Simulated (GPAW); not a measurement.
# HfN (Fm-3m) in GPAW: notebook

The runs below take HfN through equation of state, band structure, with PBE+D3, PBE, PBEsol+D3.

All numbers are computed with GPAW 26.7.0; they aren't measurements. Logs are shortened: lines on timing, memory, paths and dates and some standing lists are left out, and cuts for length are marked. The log counts tension as positive stress, the text compression.

## (1) Starting point

It takes space group Fm-3m (No. 225, cubic). The conventional cell has a = 4.512 Å, b = 4.512 Å, c = 4.512 Å, α = 90.00°, β = 90.00°, γ = 90.00°. Around Hf (site symmetry m-3m) lie 6 N at 2.26 Å. N (site symmetry m-3m) has 6 Hf at 2.26 Å as nearest neighbours.

## (2) Equation of state, PBE+D3

run.py reads:

```python
from ase import Atoms
from ase.calculators.mixing import SumCalculator
from ase.eos import EquationOfState
from ase.io import Trajectory
from ase.units import GPa
from dftd3.ase import DFTD3
from gpaw import GPAW, PW

atoms = Atoms(['Hf', 'N'],
              cell=[[0.0, 2.256, 2.256],
                    [2.256, 0.0, 2.256],
                    [2.256, 2.256, 0.0]],
              scaled_positions=[[0.0, 0.0, 0.0],
                                [0.5, 0.5, 0.5]],
              pbc=True)

traj = Trajectory('eos.traj', 'w')
volumes, energies = [], []
for x in [0.94, 0.96, 0.98, 1.0, 1.02, 1.04, 1.06]:
    a = atoms.copy()
    a.set_cell(atoms.cell * x**(1 / 3), scale_atoms=True)
    calc = GPAW(mode=PW(800),
                xc='PBE',
                kpts={'size': (8, 8, 8), 'gamma': True},
                occupations={'name': 'fermi-dirac', 'width': 0.05},
                nbands=19,
                convergence={'density': 1e-05, 'energy': 1e-05},
                maxiter=150,
                txt=f'eos-{x:.2f}.txt')
    a.calc = SumCalculator([calc, DFTD3(method='pbe', damping='d3zero')])
    energies.append(a.get_potential_energy())
    volumes.append(a.get_volume())
    p = -a.get_stress()[:3].mean() / GPa
    calc.write(f'eos-{x:.2f}.gpw')
    traj.write(a)
    print(f'{x:.2f} {volumes[-1]:10.4f} A^3 {energies[-1]:14.6f} eV {p:9.3f} GPa', flush=True)

v0, e0, B = EquationOfState(volumes, energies, eos='birchmurnaghan').fit()
print(f'V0 = {v0:.4f} A^3, E0 = {e0:.6f} eV, B0 = {B / GPa:.2f} GPa')
```

Potentials or basis: GPAW PAW data sets (gpaw-data 1.2.1), pw.

On the command line:

```sh
> OMP_NUM_THREADS=1 python run.py
```

Standard output:

```text
__  _  _
 | _ |_)|_||  |
 |__||  | ||/\| - 26.7.0

Input parameters:
  mode=PW(ecut=800.0),
  convergence={'density': 1e-05, 'energy': 1e-05},
  kpts=MonkhorstPack(size=(8, 8, 8), gamma=True),
  maxiter=150,
  nbands=19,
  occupations=Occupations(name='fermi-dirac', width=0.05),
  xc=XC(name='PBE')

Diagonalizing LCAO Hamiltonian
Converting LCAO to pw mode

              N

       Hf

Atoms  # Å, Bohr magnetons
|   | symbol |        x |        y |        z |    initial magnetic moments |
|---|--------|----------|----------|----------|-----------------------------|
| 0 |     Hf | 0.000000 | 0.000000 | 0.000000 | ( 0.0000,  0.0000,  0.0000) |
| 1 |      N | 2.209946 | 2.209946 | 2.209946 | ( 0.0000,  0.0000,  0.0000) |

Unit cell  # Å
| periodic |        x |        y |        z |  lengths |    angles |
|----------|----------|----------|----------|----------|-----------|
|      yes | 0.000000 | 2.209946 | 2.209946 | 3.125336 | 60.000000 |
|      yes | 2.209946 | 0.000000 | 2.209946 | 3.125336 | 60.000000 |
|      yes | 2.209946 | 2.209946 | 0.000000 | 3.125336 | 60.000000 |

Number of symmetries: 48
Symmetry operations  # r_c * U_cc + t_c -> r_c
|    | kind |            matrix            |
|----|------|------------------------------|
|  0 |  σ   |  1, 0, 0,  1, 0,-1,  1,-1, 0 |
|  1 |  C2  |  1, 0, 0,  1,-1, 0,  1, 0,-1 |
|  2 |  E   |  1, 0, 0,  0, 1, 0,  0, 0, 1 |
|  3 |  σ   |  1, 0, 0,  0, 0, 1,  0, 1, 0 |
|  4 |  C4  |  1, 0,-1,  1, 0, 0,  1,-1, 0 |
|  5 |  S6  |  1, 0,-1,  1,-1, 0,  1, 0, 0 |
|  6 |  σ   |  1, 0,-1,  0, 1,-1,  0, 0,-1 |
|  7 |  C3  |  1, 0,-1,  0, 0,-1,  0, 1,-1 |
|  8 |  S6  |  1,-1, 0,  1, 0, 0,  1, 0,-1 |
|  9 |  C4  |  1,-1, 0,  1, 0,-1,  1, 0, 0 |
| 10 |  C3  |  1,-1, 0,  0,-1, 1,  0,-1, 0 |
| 11 |  σ   |  1,-1, 0,  0,-1, 0,  0,-1, 1 |
| 12 |  σ   |  0, 1, 0,  1, 0, 0,  0, 0, 1 |
| 13 |  C4  |  0, 1, 0,  0, 1,-1, -1, 1, 0 |
| 14 |  C3  |  0, 1, 0,  0, 0, 1,  1, 0, 0 |
| 15 |  S6  |  0, 1, 0, -1, 1, 0,  0, 1,-1 |
| 16 |  C2  |  0, 1,-1,  1, 0,-1,  0, 0,-1 |
| 17 |  σ   |  0, 1,-1,  0, 1, 0, -1, 1, 0 |
| 18 |  S4  |  0, 1,-1,  0, 0,-1,  1, 0,-1 |
| 19 |  C4  |  0, 1,-1, -1, 1, 0,  0, 1, 0 |
| 20 |  C3  |  0, 0, 1,  1, 0, 0,  0, 1, 0 |
| 21 |  σ   |  0, 0, 1,  0, 1, 0,  1, 0, 0 |
| 22 |  S6  |  0, 0, 1,  0,-1, 1, -1, 0, 1 |
| 23 |  C4  |  0, 0, 1, -1, 0, 1,  0,-1, 1 |
| 24 |  S4  |  0, 0,-1,  1, 0,-1,  0, 1,-1 |
| 25 |  C3  |  0, 0,-1,  0, 1,-1,  1, 0,-1 |
| 26 |  C2  |  0, 0,-1,  0,-1, 0, -1, 0, 0 |
| 27 |  S6  |  0, 0,-1, -1, 0, 0,  0,-1, 0 |
| 28 |  S4  |  0,-1, 1,  1,-1, 0,  0,-1, 0 |
| 29 |  C4  |  0,-1, 1,  0, 0, 1, -1, 0, 1 |
| 30 |  C2  |  0,-1, 1,  0,-1, 0,  1,-1, 0 |
| 31 |  σ   |  0,-1, 1, -1, 0, 1,  0, 0, 1 |
| 32 |  C3  |  0,-1, 0,  1,-1, 0,  0,-1, 1 |
| 33 |  S6  |  0,-1, 0,  0, 0,-1, -1, 0, 0 |
| 34 |  S4  |  0,-1, 0,  0,-1, 1,  1,-1, 0 |
| 35 |  C2  |  0,-1, 0, -1, 0, 0,  0, 0,-1 |
| 36 |  C2  | -1, 1, 0,  0, 1, 0,  0, 1,-1 |
| 37 |  S6  | -1, 1, 0,  0, 1,-1,  0, 1, 0 |
| 38 |  S4  | -1, 1, 0, -1, 0, 1, -1, 0, 0 |
| 39 |  C3  | -1, 1, 0, -1, 0, 0, -1, 0, 1 |
| 40 |  S6  | -1, 0, 1,  0, 0, 1,  0,-1, 1 |
| 41 |  C2  | -1, 0, 1,  0,-1, 1,  0, 0, 1 |
| 42 |  C3  | -1, 0, 1, -1, 1, 0, -1, 0, 0 |
| 43 |  S4  | -1, 0, 1, -1, 0, 0, -1, 1, 0 |
| 44 |  C2  | -1, 0, 0,  0, 0,-1,  0,-1, 0 |
| 45 |  i   | -1, 0, 0,  0,-1, 0,  0, 0,-1 |
| 46 |  σ   | -1, 0, 0, -1, 1, 0, -1, 0, 1 |
| 47 |  C2  | -1, 0, 0, -1, 0, 1, -1, 1, 0 |

BZ-sampling:
  Number of BZ points: 512
  Number of IBZ points: 29

  Monkhorst-Pack size: [8, 8, 8]
  Monkhorst-Pack shift: [0.0625, 0.0625, 0.0625]

K-points  # in reciprocal-cell coordinates
|     |                                coordinates |     weight |
|-----|--------------------------------------------|------------|
|   0 | (  0.00000000,   0.00000000,   0.00000000) | 0.00195312 |
|   1 | (  0.12500000,   0.12500000,   0.00000000) | 0.01171875 |
|   2 | (  0.12500000,   0.12500000,   0.12500000) | 0.01562500 |
|   3 | (  0.25000000,   0.12500000,   0.12500000) | 0.02343750 |
|   4 | (  0.25000000,   0.25000000,   0.00000000) | 0.01171875 |
|   5 | (  0.25000000,   0.25000000,   0.12500000) | 0.04687500 |
|   6 | (  0.25000000,   0.25000000,   0.25000000) | 0.01562500 |
|   7 | (  0.37500000,   0.25000000,  -0.37500000) | 0.04687500 |
|   8 | (  0.37500000,   0.25000000,   0.12500000) | 0.04687500 |
|   9 | (  0.37500000,   0.25000000,   0.25000000) | 0.04687500 |
| ... |                                            |            |
|  28 | (  0.50000000,   0.50000000,   0.50000000) | 0.00781250 |

Plane wave coefficients: 1124
Cutoff: 800.0 eV

Spin-components: 1 (collinear spins)
Bands:           19
Projectors:      11
Spin-degeneracy: 2
Datatype:        complex128

Parallelization:
  kpt:    1
  domain: 1
  band:   1

Density:
  Valence electrons: 17.0
  Components: 1
  Grid points: [21 21 21]
  Charge: 0.0  # |e|

Potential:
  Grid points: [21 21 21]

species:
  Hf:
    name:    Hafnium
    Z:       72.0
    valence: 12
    core:    60
    charge:  0.0  # [|e|]
    compensation charges:
      type: gauss
      rc: 0.41  # [Å]
      lmax: 2
    cutoffs:
      filter: 2.36  # [Å]
      core: 4.02  # [Å]
    projectors
    | kind |    occ | energy [eV] | rcut [Å] |
    |------|--------|-------------|----------|
    |   5s |  2.000 |     -66.831 |    1.397 |
    |   6s |  2.000 |      -5.097 |    1.397 |
    |   5p |  6.000 |     -35.599 |    1.307 |
    |   6p |  0.000 |      -1.401 |    1.307 |
    |   5d |  2.000 |      -2.699 |    1.334 |
    |    d |        |      24.513 |    1.334 |

    Using partial waves for Hf as LCAO basis

  N:
    name:    Nitrogen
    Z:       7.0
    valence: 5
    core:    2
    charge:  0.0  # [|e|]
    compensation charges:
      type: gauss
      rc: 0.18  # [Å]
      lmax: 2
    cutoffs:
      filter: 1.11  # [Å]
      core: 0.96  # [Å]
    projectors
    | kind |    occ | energy [eV] | rcut [Å] |
    |------|--------|-------------|----------|
    |   2s |  2.000 |     -18.583 |    0.603 |
    |   2p |  3.000 |      -7.089 |    0.529 |
    |    s |        |       8.629 |    0.603 |
    |    p |        |      20.123 |    0.529 |
    |    d |        |       0.000 |    0.577 |

    Using partial waves for N as LCAO basis

Reference energy: -411367.836780  # eV

eigensolver:
  PPCG
  Converge bands: occupied
  niter=2

density mixing:
  MSR1-Mixer
  Pratt-step length: 0.05
  Maximum mixing coefficient: 0.75
  Old densities: 10
  SVD Regularization: 0.005
  Good broyden scale: 1.0
  Trust region scale: 1.0
  Backstep threshold: 4.0
  History deletion threshold: 6.0
  Fourier metric: weight=20.0, sigma=0.015

occupation numbers:
  Fermi-Dirac:
    width: 0.0500  # eV

poisson solver:
  ecut: 6400.0  # eV

xc functional:
  name: PBE with 2 nearest neighbor stencil

convergence criteria:
[... 6 lines left out ...]
|iter     | |      energy | eigst |  dens |
|---------|-|-------------|-------|-------|
|iter:   1| |  -20.985668 | +0.08 |       |
|iter:   2| |  -20.433611 | -2.41 | -0.90 |
|iter:   3| |  -19.115229 | -1.46 | -0.96 |
|iter:   4| |  -19.125303 | -3.18 | -1.64 |
|iter:   5| |  -19.134662 | -3.40 | -1.85 |
|iter:   6| |  -19.134587 | -5.42 | -2.99 |
|iter:   7| |  -19.134593c| -6.56 | -3.57 |
|iter:   8| |  -19.134595c| -7.41c| -4.11 |
|iter:   9| |  -19.134595c| -8.75c| -5.20c|

Converged in 9 steps
Energy contributions relative to reference atoms: (reference = -411367.836780)

Energy contributions:
  Kinetic:          36.490337
  Coulomb:         -34.246785
  Zero:             -0.224226
  External:          0.000000
  Xc:              -21.150561
  Entropy:          -0.006721
  Spinorbit:         0.000000
  ----------------------------
  Free energy:     -19.137955
  Extrapolated:    -19.134595

dipole moment: (-15.972655, -15.972655, -15.972655)  # |e|*Ang

Fermi level: 14.891
Eigenvalues  # (at kpt = [0.000, 0.000, 0.000])
| band index |      eig [eV] | occ [0-2] |
|------------|---------------|-----------|
|          0 |       -47.492 |     2.000 |
|        ... |               |           |
|          3 |       -16.064 |     2.000 |
|          4 |        -2.977 |     2.000 |
|          5 |        11.819 |     2.000 |
|          6 |        11.819 |     2.000 |
|          7 |        11.819 |     2.000 |
|          8 |        14.486 |     1.999 |
[... 8 lines left out ...]
|         17 |        40.762 |     0.000 |
|         18 |        42.664 |     0.000 |

No gap
No difference between direct/indirect transitions

Stress tensor  # eV/Ang^3
|         x |         y |         z |
|-----------|-----------|-----------|
| -0.175790 |  0.000000 |  0.000000 |
|  0.000000 | -0.175790 | -0.000000 |
|  0.000000 | -0.000000 | -0.175790 |

# Writing to eos-0.94.gpw (mode='')
```

Run time: 1.9 min. Hardware: 1 thread of Arm Neoverse V1, shared host; peak memory 0.25 GiB.

Results:

```yaml
Equilibrium_volume: 11.55 Å³/atom
Bulk_modulus: 282 GPa
Pressure_derivative_of_the_bulk_modulus: 4.5
```

Energy against volume, from the lowest point:
| volume (Å³/atom) | energy (meV/atom) |
| --- | --- |
| 10.793 | 49.42 |
| 11.023 | 22.92 |
| 11.252 | 6.79 |
| 11.482 | 0.00 |
| 11.712 | 1.41 |
| 11.941 | 10.32 |
| 12.171 | 25.99 |

Spin-orbit coupling is left out, which matters for the levels of Hf. Zero-point motion and thermal expansion aren't in these numbers.

## (3) Equation of state, PBE

run.py reads:

```python
import spglib
from ase import Atoms
from ase.eos import EquationOfState
from ase.io import Trajectory, read
from ase.units import GPa
from gpaw import GPAW, PW, setup_paths

setup_paths.insert(0, '.')

atoms = read('HfN.cif')
cell, positions, numbers = spglib.find_primitive(
    (atoms.cell[:], atoms.get_scaled_positions(), atoms.numbers), symprec=1e-4)
atoms = Atoms(numbers, cell=cell, scaled_positions=positions, pbc=True)

traj = Trajectory('eos.traj', 'w')
volumes, energies = [], []
for x in [0.94, 0.96, 0.98, 1.0, 1.02, 1.04, 1.06]:
    a = atoms.copy()
    a.set_cell(atoms.cell * x**(1 / 3), scale_atoms=True)
    calc = GPAW(mode=PW(800),
                xc='PBE',
                kpts={'size': (8, 8, 8), 'gamma': True},
                occupations={'name': 'fermi-dirac', 'width': 0.05},
                nbands=19,
                convergence={'density': 1e-05, 'energy': 1e-05},
                maxiter=150,
                txt=f'eos-{x:.2f}.txt')
    a.calc = calc
    energies.append(a.get_potential_energy(force_consistent=True))
    volumes.append(a.get_volume())
    p = -a.get_stress()[:3].mean() / GPa
    calc.write(f'eos-{x:.2f}.gpw')
    traj.write(a)
    print(f'{x:.2f} {volumes[-1]:10.4f} A^3 {energies[-1]:14.6f} eV {p:9.3f} GPa', flush=True)

v0, e0, B = EquationOfState(volumes, energies, eos='birchmurnaghan').fit()
print(f'V0 = {v0:.4f} A^3, E0 = {e0:.6f} eV, B0 = {B / GPa:.2f} GPa')
```

HfN.cif reads:

```cif
data_HfN
_cell_length_a 4.51200000
_cell_length_b 4.51200000
_cell_length_c 4.51200000
_cell_angle_alpha 90.00000000
_cell_angle_beta 90.00000000
_cell_angle_gamma 90.00000000
_space_group_name_H-M_alt 'Fm-3m'
_space_group_name_Hall '-F 4 2 3'
_space_group_IT_number 225
loop_
_space_group_symop_operation_xyz
'x,y,z'
'-x,-y,-z'
'-y,x,z'
'y,-x,-z'
'-x,-y,z'
'x,y,-z'
'y,-x,z'
'-y,x,-z'
'x,-y,-z'
'-x,y,z'
'-y,-x,-z'
'y,x,z'
'-x,y,-z'
'x,-y,z'
'y,x,-z'
'-y,-x,z'
'z,x,y'
'-z,-x,-y'
'z,-y,x'
'-z,y,-x'
'z,-x,-y'
'-z,x,y'
'z,y,-x'
'-z,-y,x'
'-z,x,-y'
'z,-x,y'
'-z,-y,-x'
'z,y,x'
'-z,-x,y'
'z,x,-y'
'-z,y,x'
'z,-y,-x'
'y,z,x'
'-y,-z,-x'
'x,z,-y'
'-x,-z,y'
'-y,z,-x'
'y,-z,x'
'-x,z,y'
'x,-z,-y'
'-y,-z,x'
'y,z,-x'
'-x,-z,-y'
'x,z,y'
'y,-z,-x'
'-y,z,x'
'x,-z,y'
'-x,z,-y'
'x,y+1/2,z+1/2'
'-x,-y+1/2,-z+1/2'
'-y,x+1/2,z+1/2'
'y,-x+1/2,-z+1/2'
[... 63 lines left out ...]
'-z+1/2,y,-x+1/2'
'z+1/2,-x,-y+1/2'
'-z+1/2,x,y+1/2'
'z+1/2,y,-x+1/2'
'-z+1/2,-y,x+1/2'
'-z+1/2,x,-y+1/2'
'z+1/2,-x,y+1/2'
'-z+1/2,-y,-x+1/2'
'z+1/2,y,x+1/2'
'-z+1/2,-x,y+1/2'
'z+1/2,x,-y+1/2'
'-z+1/2,y,x+1/2'
'z+1/2,-y,-x+1/2'
'y+1/2,z,x+1/2'
'-y+1/2,-z,-x+1/2'
'x+1/2,z,-y+1/2'
'-x+1/2,-z,y+1/2'
'-y+1/2,z,-x+1/2'
'y+1/2,-z,x+1/2'
'-x+1/2,z,y+1/2'
'x+1/2,-z,-y+1/2'
'-y+1/2,-z,x+1/2'
'y+1/2,z,-x+1/2'
'-x+1/2,-z,-y+1/2'
'x+1/2,z,y+1/2'
'y+1/2,-z,-x+1/2'
'-y+1/2,z,x+1/2'
'x+1/2,-z,y+1/2'
'-x+1/2,z,-y+1/2'
'x+1/2,y+1/2,z'
'-x+1/2,-y+1/2,-z'
'-y+1/2,x+1/2,z'
'y+1/2,-x+1/2,-z'
'-x+1/2,-y+1/2,z'
'x+1/2,y+1/2,-z'
'y+1/2,-x+1/2,z'
'-y+1/2,x+1/2,-z'
'x+1/2,-y+1/2,-z'
'-x+1/2,y+1/2,z'
'-y+1/2,-x+1/2,-z'
'y+1/2,x+1/2,z'
'-x+1/2,y+1/2,-z'
'x+1/2,-y+1/2,z'
'y+1/2,x+1/2,-z'
'-y+1/2,-x+1/2,z'
'z+1/2,x+1/2,y'
'-z+1/2,-x+1/2,-y'
'z+1/2,-y+1/2,x'
'-z+1/2,y+1/2,-x'
'z+1/2,-x+1/2,-y'
'-z+1/2,x+1/2,y'
'z+1/2,y+1/2,-x'
'-z+1/2,-y+1/2,x'
'-z+1/2,x+1/2,-y'
'z+1/2,-x+1/2,y'
'-z+1/2,-y+1/2,-x'
'z+1/2,y+1/2,x'
'-z+1/2,-x+1/2,y'
'z+1/2,x+1/2,-y'
'-z+1/2,y+1/2,x'
'z+1/2,-y+1/2,-x'
'y+1/2,z+1/2,x'
'-y+1/2,-z+1/2,-x'
'x+1/2,z+1/2,-y'
'-x+1/2,-z+1/2,y'
'-y+1/2,z+1/2,-x'
'y+1/2,-z+1/2,x'
'-x+1/2,z+1/2,y'
'x+1/2,-z+1/2,-y'
'-y+1/2,-z+1/2,x'
'y+1/2,z+1/2,-x'
'-x+1/2,-z+1/2,-y'
'x+1/2,z+1/2,y'
'y+1/2,-z+1/2,-x'
'-y+1/2,z+1/2,x'
'x+1/2,-z+1/2,y'
'-x+1/2,z+1/2,-y'
loop_
_atom_site_label
_atom_site_type_symbol
_atom_site_symmetry_multiplicity
_atom_site_Wyckoff_symbol
_atom_site_fract_x
_atom_site_fract_y
_atom_site_fract_z
_atom_site_occupancy
Hf1 Hf 4 a 0.0000000000 0.0000000000 0.0000000000 1
N1 N 4 b 0.5000000000 0.0000000000 0.0000000000 1
```

Potentials or basis: PAW data sets generated in the run's folder for this functional, pw.

On the command line:

```sh
> gpaw-setup -f PBE Hf N
> OMP_NUM_THREADS=1 python run.py
```

It took 1.9 min on 1 thread of Arm Neoverse V1, shared host; peak memory 0.25 GiB.

The run converged. Its results:

```
Equilibrium volume                      : 11.79 Å³/atom
Bulk modulus                            : 269 GPa
Pressure derivative of the bulk modulus : 4.4
```

Energy against volume, from the lowest point:
```csv
volume (Å³/atom),energy (meV/atom)
10.793,82.27
11.023,46.69
11.252,21.83
11.482,6.65
11.712,0.00
11.941,1.16
12.171,9.40
```

Spin-orbit coupling is left out, which matters for the levels of Hf. PBE usually gives volumes a little too large and moduli too small.

## (4) Band structure, PBE

run.py reads:

```python
from ase.dft.bandgap import bandgap
from ase.io import read, write
from ase.units import GPa
from gpaw import GPAW, PW, setup_paths

setup_paths.insert(0, '.')

atoms = read('HfN.xyz')

calc = GPAW(mode=PW(800),
            xc='PBE',
            kpts={'size': (8, 8, 8), 'gamma': True},
            occupations={'name': 'fermi-dirac', 'width': 0.05},
            nbands=19,
            convergence={'density': 1e-05, 'energy': 1e-05},
            maxiter=150,
            txt='gpaw.txt')
atoms.calc = calc
energy = atoms.get_potential_energy()
forces = atoms.get_forces()
stress = atoms.get_stress()
calc.write('gs.gpw')
write('result.traj', atoms)
print(f'Energy: {energy:.6f} eV')
print('Forces (eV/A):')
print(forces.round(4))
print('Stress (GPa):', (stress / GPa).round(3))
print('Fermi level:', round(calc.get_fermi_level(), 4), 'eV')
print(f'Gap: {bandgap(calc)[0]:.4f} eV, direct: {bandgap(calc, direct=True)[0]:.4f} eV')

path = atoms.cell.bandpath('GXWKGLUWLK,UX', npoints=100, eps=1e-4)
bs_calc = calc.fixed_density(kpts=path, symmetry='off', nbands=28,
                             convergence={'bands': 'CBM+6.0', 'eigenstates': 1e-6}, txt='bands.txt')
bs = bs_calc.band_structure()
bs.write('bs.json')
print(f'Gap on the path: {bandgap(bs_calc)[0]:.4f} eV')
```

HfN.xyz reads:

```xyz
2
Lattice="0.0000000000 2.2560000000 2.2560000000 2.2560000000 0.0000000000 2.2560000000 2.2560000000 2.2560000000 0.0000000000" Properties=species:S:1:pos:R:3 pbc="T T T"
Hf     0.0000000000      0.0000000000      0.0000000000
N      2.2560000000      2.2560000000      2.2560000000
```

On the command line:

```sh
> gpaw-setup -f PBE Hf N
> OMP_NUM_THREADS=1 python run.py
```

It took 49 s on 1 thread of Arm Neoverse V1, shared host; peak memory 0.26 GiB.

The run converged. Its results:

* Free energy: -19.2867 eV
* Pressure: 6.9 GPa
* Band gap along the path: none (metal or under the smearing width)

Levels at the corners of the path, in eV from the Fermi level:
```
point  band 5  band 6  band 7  band 8  band 9  band 10  band 11  band 12
    Γ  -17.51   -3.01   -3.01   -3.01   -0.36    -0.36    -0.36     1.87
    X  -16.43   -5.44   -3.84   -3.69   -3.69     4.09     5.52     5.52
    W  -15.81   -6.17   -5.50   -5.50    1.13     1.13     5.53     5.55
    K  -15.86   -6.36   -5.55   -4.97   -0.85     3.88     4.45     6.03
    Γ  -17.51   -3.01   -3.01   -3.01   -0.36    -0.36    -0.36     1.87
    L  -14.79   -8.90   -6.20   -6.20    3.28     3.70     3.70     4.46
    U  -15.86   -6.36   -5.55   -4.97   -0.85     3.88     4.45     6.03
    W  -15.81   -6.17   -5.50   -5.50    1.13     1.13     5.53     5.55
    L  -14.79   -8.90   -6.20   -6.20    3.28     3.70     3.70     4.46
    K  -15.86   -6.36   -5.55   -4.97   -0.85     3.88     4.45     6.03
    U  -15.86   -6.36   -5.55   -4.97   -0.85     3.88     4.45     6.03
    X  -16.43   -5.44   -3.84   -3.69   -3.69     4.09     5.52     5.52
```

Caveat: spin-orbit coupling is left out, which moves the levels of the heavy elements.

[end of part 1 of 2]
